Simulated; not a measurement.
**TaMo: under pressure**

An exercise on one series of results from a longer session: the logs are not shown, and one member is left open.

Computed with an electronic-structure code (DFT PBE, scalar-relativistic, plane waves, PAW, unless a step's input says otherwise).

1 further run of the same task is left out (set aside as unsound or not needed).

## Starting point

It takes space group Cmmm (No. 65, orthorhombic). The conventional cell has a = 3.236 Å, b = 4.659 Å, c = 4.482 Å, α = 90.00°, β = 90.00°, γ = 90.00°. Around Ta (site symmetry mmm) lie 4 Mo at 2.76 Å and 4 Ta at 2.84 Å. Mo (site symmetry mmm) is surrounded by 4 Ta at 2.76 Å and 4 Mo at 2.84 Å.

Coordinates:

```cif
data_structure
_symmetry_space_group_name_H-M 'Cmmm'
_symmetry_Int_Tables_number 65
_cell_length_a 3.2359
_cell_length_b 4.6594
_cell_length_c 4.4818
_cell_angle_alpha 90.000
_cell_angle_beta 90.000
_cell_angle_gamma 90.000
_cell_volume 67.57
loop_
_atom_site_label
_atom_site_type_symbol
_atom_site_symmetry_multiplicity
_atom_site_Wyckoff_symbol
_atom_site_fract_x
_atom_site_fract_y
_atom_site_fract_z
_atom_site_occupancy
Ta1 Ta 2 c 0.50000 0.00000 0.50000 1
Mo1 Mo 2 a 0.00000 0.00000 0.00000 1
```

It goes back to an entry of the Materials Project, which need not be the stable form.

It is the result of an earlier relaxation at this level (volume 16.89 Å³/atom; gap on the mesh: none (metal)).

The first run:

Contents of input.yaml:

```yaml
crystal:
  lattice:
    - [1.6283736777, -2.3446799382, 0.0]
    - [1.6283736777, 2.3446799382, 0.0]
    - [0.0, 0.0, 4.5106267913]
  atoms:
    - { symbol: Ta, position: [0.5, 0.5, 0.5] }
    - { symbol: Mo, position: [0.0, 0.0, 0.0] }
basis:
  ecutwfc: 420
kpoints:
  mp_grid: { grid: [16, 16, 10] }
hamiltonian:
  xc: pbe
scf:
  occupations: { method: gaussian, width: 0.1 }
output:
  forces: true
  stress: true
  eigenvalues: true
relax:
  adjacent_minimum: "off"
  f_tol: 0.008
  max_steps: 50
  cell: { stress_tol: 0.08, p_target: -2.0 }
```

Steps of the session up to this table: Relaxing at -2 GPa; Target pressure 2 GPa; Relaxing at 5 GPa; 10 GPa; Relaxing at 20 GPa; Target pressure 40 GPa.

One table of the session follows, with a row left open; its other results are not shown here.

Lengths are those of the vectors of the cell that was run:

```
P (GPa)  V (Å³/atom)  a (Å)  b (Å)  c (Å)  ΔH (eV/atom)
     -2        17.05  2.845  2.845  4.494        -0.212
      0        16.89  2.836  2.836  4.482         0.000
      2        16.75  2.828  2.828  4.470         0.210
      5        16.54  2.814  2.814  4.456         0.521
     10            ?      ?      ?      ?             ?
     20        15.66  2.759  2.759  4.387         2.027
     40        14.76  2.701  2.701  4.312         3.923
```

**Question.** Estimate the row for P (GPa) = 10.

Worked estimate for «V (Å³/atom)». A straight line through the neighbours (5, 16.54) and (20, 15.66) gives 16.54 + (15.66 − 16.54) × (10 − 5) / (20 − 5) = 16.25; a parabola fitted to 4 rows on both sides gives 16.23.

**Answer.** V (Å³/atom): 16.22; a (Å): 2.794; b (Å): 2.794; c (Å): 4.430; ΔH (eV/atom): 1.032. In «V (Å³/atom)» the line misses by +0.03 and the parabola by +0.01.

ΔH is E + PV over the energy at zero pressure; a, b and c are the vectors of the computed cell. 

Limits of these values: Other structures may take over in this range; these runs cannot find them.

Time and hardware: 7 timed runs behind this (inputs of 2 atoms) took 42 to 60 s of wall time each (median 52 s), on one thread (processor not recorded). Among them: PBE cell relaxation, 52 s. The program was a development build.
